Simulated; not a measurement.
Density of states of a HfPd cell (a random packing after short dynamics, relaxed), per eV and atom, broadened by Gaussian smearing of width 0.1 eV and averaged over bins of 0.4 eV, from 8 eV under the Fermi level at most up to where the solved bands end.

Level of theory: DFT PBE, scalar-relativistic, plane waves, PAW.

Plane waves to 420 eV, a k mesh through Γ of 2×3×3 on the computed 20-atom cell and Gaussian smearing (0.10 eV); no spin polarisation.

```xyz
20
Lattice="6.9299 -0.0912 0.0291 -0.0810 7.1781 0.1323 0.0260 0.1319 7.6780" Properties=species:S:1:pos:R:3 pbc="T T T"
Hf    0.5546    0.8870    1.6523
Hf    6.4228    0.3548    4.6232
Hf    2.4343    0.8429    6.6966
Hf    3.1169    0.2629    3.4632
Hf    6.6800    5.8948    7.4508
Hf    5.3006    5.6756    2.6131
Hf    2.7248    5.2432    0.9632
Hf    4.1946    5.2613    5.6078
Hf    5.2008    2.6137    2.8318
Hf    1.7439    3.0726    3.8826
Pd    1.6325    5.8305    5.5248
Pd    4.3157    2.2033    5.2948
Pd    4.8814    3.6880    7.7523
Pd    6.8015    1.7573    6.8485
Pd    2.8537    2.2936    1.4743
Pd    0.9801    5.6642    2.9977
Pd    0.4148    3.6398    1.2879
Pd    4.6265    0.3620    0.6447
Pd    6.4741    4.0784    5.0589
Pd    2.1918    3.4876    6.6977
```

```csv
E − E_F (eV),total,Pd 4d,Hf 5d,Hf 6s,Hf 5p
-7.45,0.014,0.000,0.000,0.013,0.000
-7.05,0.056,0.000,0.001,0.049,0.000
-6.65,0.069,0.001,0.002,0.059,0.000
-6.25,0.109,0.006,0.007,0.086,0.001
-5.85,0.244,0.025,0.021,0.176,0.002
-5.45,0.356,0.162,0.048,0.125,0.002
-5.05,1.362,0.976,0.194,0.155,0.004
-4.65,1.657,1.273,0.234,0.111,0.005
-4.25,1.673,1.328,0.231,0.075,0.006
-3.85,1.787,1.448,0.237,0.062,0.007
-3.45,1.799,1.465,0.233,0.060,0.007
-3.05,1.714,1.382,0.234,0.056,0.006
-2.65,1.568,1.274,0.208,0.049,0.004
-2.25,1.230,0.949,0.179,0.063,0.003
-1.85,0.812,0.488,0.212,0.063,0.003
-1.45,0.644,0.229,0.307,0.052,0.003
-1.05,0.660,0.166,0.385,0.044,0.003
-0.65,0.780,0.160,0.496,0.040,0.003
-0.25,0.842,0.141,0.573,0.032,0.003
0.15,0.803,0.116,0.564,0.029,0.003
```

The columns after the total are the largest Löwdin projections on the valence shells of the potentials, so they needn't add up, and the weight of a shell that a potential lacks goes to other orbitals. The cell has no gap on the mesh.

The relaxation stopped before its thresholds.

The k mesh is coarse. Spin-orbit coupling is left out, which matters for the bands of heavy elements.

Cost: 2 runs of about 39 core-minutes in all (earlier runs that led there not counted), on Arm Neoverse N1 (shared hosts).